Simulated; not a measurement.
# Cu on a Ga site in GaAs

These are results of an electronic-structure code, DFT r2SCAN, scalar-relativistic, plane waves, PAW, not measurements. Run with 500 eV cutoff, 2×2×2 k-mesh, shifted by half a step, Gaussian smearing of 0.01 eV, collinear spin.

Host crystal, relaxed:

```
Ga As
1.0
     0.00000    2.83306    2.83306
     2.83306    0.00000    2.83306
     2.83306    2.83306    0.00000
Ga As
1 1
Cartesian
  0.0000 0.0000 0.0000
  4.2496 4.2496 4.2496
```

Supercell of 32 atoms, rows in host cell vectors: 1 1 1; 1 1 -3; -3 1 1. Atoms relax at the host's cell from a start displaced at random by 0.06 Å near the defect, so other minima may exist. The cell is small, so energies carry finite-size errors of tenths of an eV. The host's Kohn–Sham gap is 0.96 eV. Atoms are taken from and returned to the elements' standard states. Charged cells are corrected for image charges with the computed static dielectric tensor (mean 13.6) and aligned with the host's potential at far atoms (alignment terms reach 0.03 eV; the program doubts the alignment in some charges, where it is up to 0.03 eV). No band-filling term is added, and the Fermi level counts from the host's valence band top.

With moments and this functional the run may sit in a state above the lowest one.

Defect: Cu on a Ga site set at (0.000, 0.000, 0.000) of the host cell. Before relaxation its nearest neighbours are 4 As at 2.45 Å.

```tsv
charge	E_f at the valence band top (eV)	over the neutral state (eV)	moment (μB)	largest move (Å)	atoms near the site
0	2.26	0.00	2.00	0.07	4 As at 2.39 Å
-1	2.27	0.01	1.00	0.08	4 As at 2.38 Å
```

Among the charges computed the stable one is 0 at the valence band top, changing to -1 at 0.01 eV. In charge 0, -1 the cell has partly filled bands: a level of the defect may be part filled, the carrier may sit in the host's bands, or levels may cross between the k points, so transitions that involve it are doubtful. Without the alignment that the program doubts, the level (0/-1) would lie at -0.02 eV, outside the gap, so these runs don't decide whether the defect changes charge there.

Cost: 3 runs of about 2.1 core-hours in all, on Intel Xeon Platinum 8488C (Sapphire Rapids) (shared hosts).